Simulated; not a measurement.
The following input was run with an electronic-structure code.

```yaml
crystal:
  lattice:
    - [-2.0120984044, 2.0120984044, 4.5307052919]
    - [2.0120984044, -2.0120984044, 4.5307052919]
    - [2.0120984044, 2.0120984044, -4.5307052919]
  atoms:
    - { symbol: Ta, position: [0.0, 0.0, 0.0] }
    - { symbol: Al, position: [0.5, 0.5, 0.0] }
    - { symbol: Al, position: [0.75, 0.25, 0.5] }
    - { symbol: Al, position: [0.25, 0.75, 0.5] }
basis:
  ecutwfc: 420
kpoints:
  mp_grid: { grid: [14, 14, 14] }
hamiltonian:
  xc: pbe
scf:
  occupations: { method: gaussian, width: 0.1 }
output:
  forces: true
  stress: true
  eigenvalues: true
```

It can be run as
```bash
dft run input.yaml --threads 1 --pin off --backend cpu --events-out ev --progress --plain --runs-dir out  # memory cap (--max-ram) not shown
```

All numbers below come from an electronic-structure code, DFT PBE, scalar-relativistic, plane waves, PAW.

From the run's log, abridged:

```
Pseudopotentials: kind: paw
Pseudopotential: Ta, paw, valence charge 13, recommended cutoff 420 eV (normal)
Pseudopotential: Al, paw, valence charge 3, recommended cutoff 420 eV (normal)
Functional definition: PBE
Crystal: 4 atoms, lattice volume = 73.371 Å³
Basis set: ecut = 420 eV, 1419 PW (Γ), exchange–correlation on 72×72×72 points (8 copies of the dense FFT grid, shifted against one another)
Bands: 15, of which v1, the nominal top of the filled ones, is band 11 counted from 1 (10 counted from 0)
Symmetry: 16 space group operations
Space group: I4/mmm (ITA 139), of the structure as read, at distance tolerance 4.2e-5 Å
k-points: 244 of 2744
Initial density: superposition of atomic densities (neutral atoms: chi_scale 0, normalization atom), corrected by the library's trained network
Initial wavefunctions: pseudopotential atomic-orbital guess
Functional: x = pbe(κ = 0.804, μ = 0.21951497), c = pbe(β = 0.06672455)
SCF iter   1: F=—  HF=-11545.552714 eV  |F-HF|=—  |Δ(HF+E_count)|=         —  Δρ=2.32e-3  dr2=4.78e-3  ethr=1.77e-3  ⟨swp⟩=5.6  Hψ=21669  notcnv=0
SCF iter   2: F=—  HF=-11545.552286 eV  |F-HF|=—  |Δ(HF+E_count)|=   4.28e-4  Δρ=1.10e-3  dr2=7.22e-4  ethr=2.17e-5  ⟨swp⟩=1.3  Hψ=6064  notcnv=0
SCF iter   3: F=—  HF=-11545.552347 eV  |F-HF|=—  |Δ(HF+E_count)|=   6.17e-5  Δρ=4.24e-4  dr2=1.30e-4  ethr=3.28e-6  ⟨swp⟩=1.6  Hψ=4575  notcnv=0
SCF iter   4: F=—  HF=-11545.552341 eV  |F-HF|=—  |Δ(HF+E_count)|=   6.89e-6  Δρ=4.35e-5  dr2=1.52e-6  ethr=5.92e-7  ⟨swp⟩=2.1  Hψ=4915  notcnv=0
SCF iter   5: F=—  HF=-11545.552339 eV  |F-HF|=—  |Δ(HF+E_count)|=   1.66e-6  Δρ=8.07e-6  dr2=4.17e-8  ethr=6.91e-9  ⟨swp⟩=2.0  Hψ=5342  notcnv=0
SCF iter   6: F=-11545.552339 eV  HF=-11545.552339 eV  |F-HF|=1.64e-10  |Δ(HF+E_count)|=   2.03e-9  Δρ=1.19e-6  dr2=8.43e-10  ethr=1.90e-10  ⟨swp⟩=2.3  Hψ=13259  notcnv=0
SCF 1 converged in 6 iterations: F = -11545.552339 eV  dr2 = 8.43e-10
SCF converged after 6 iterations
Free energy (F): -11545.552339 eV
Harris-Foulkes:  -11545.552339 eV  (|F-HF|=1.64e-10)
Internal energy: -11545.547257 eV  (E = F + TS)
E sigma→0 (E₀):  -11545.549798 eV
Entropy (-TS):   -0.005082 eV (-1.270 meV/atom)
Fermi energy:    9.883881 eV
--- Per-component energies (eV) ---
  E_band       = -178.212471
  E_kinetic    = 427.641345
  E_local      = -1039.900812  (includes V_loc(G=0)·N_el)
  E_nonlocal   = 43.783850
  E_hartree    = 400.389616
  E_xc         = -334.722618
  E_vxc        = -287.098318  (∫ρ·V_xc dr)
  E_paw        = -9798.034953  (= ΣΔE_a)
  E_vpaw       = -123.418306  (= ΣTr[D̂ρ^β])
  E_aug_tail   = 0.000145  (compensation charges beyond the density's cutoff)
  E_ewald      = -1244.703831
  E_smearing   = -0.005082  (= −TS)
--- Forces (eV/Å), atoms counted from 1 ---
  atom   1  Ta     0.00000000     0.00000000     0.00000000
  atom   2  Al     0.00000000     0.00000000     0.00000000
  atom   3  Al     0.00000000     0.00000000     0.00000000
  atom   4  Al     0.00000000     0.00000000     0.00000000
--- Stress (GPa, compression-positive) ---
      -13.188418       0.000000       0.000000
        0.000000     -13.188418       0.000000
        0.000000       0.000000     -14.861293
  P = ⅓ Tr σ = -13.7460 GPa (-137.460 kbar)
--- Band table (eV; the first three rows and the last of 244) ---
  k-point 0: bands = ["-58.2521", "-24.7842", "-24.7842", "-24.6184", "-0.1718", "6.0324", "7.0541", "7.5142", "7.9628", "7.9628", "10.0225", "10.8519", "10.9630", "10.9630", "11.8097"]
  k-point 1: bands = ["-58.2521", "-24.7854", "-24.7853", "-24.6183", "-0.0685", "6.1281", "6.9103", "7.4554", "7.6098", "8.0986", "9.4265", "11.0971", "11.0995", "11.3105", "11.6760"]
  k-point 2: bands = ["-58.2520", "-24.7887", "-24.7882", "-24.6178", "0.2382", "6.3961", "6.6528", "6.9212", "7.3192", "8.2952", "8.3995", "11.1738", "11.4131", "11.5165", "12.2299"]
  k-point 243: bands = ["-58.2521", "-24.7844", "-24.7844", "-24.6203", "1.6344", "1.8423", "6.9102", "8.5856", "8.5856", "8.7401", "9.8999", "9.8999", "10.1598", "12.4737", "13.9829"]
```

The calculation finished and met its thresholds.

Spin–orbit coupling is left out, which can shift energies with elements as heavy as these.

Time and hardware: the PBE single point behind this (4 atoms in its input) took 19 s of wall time on one thread (processor not recorded). The program was a development build.
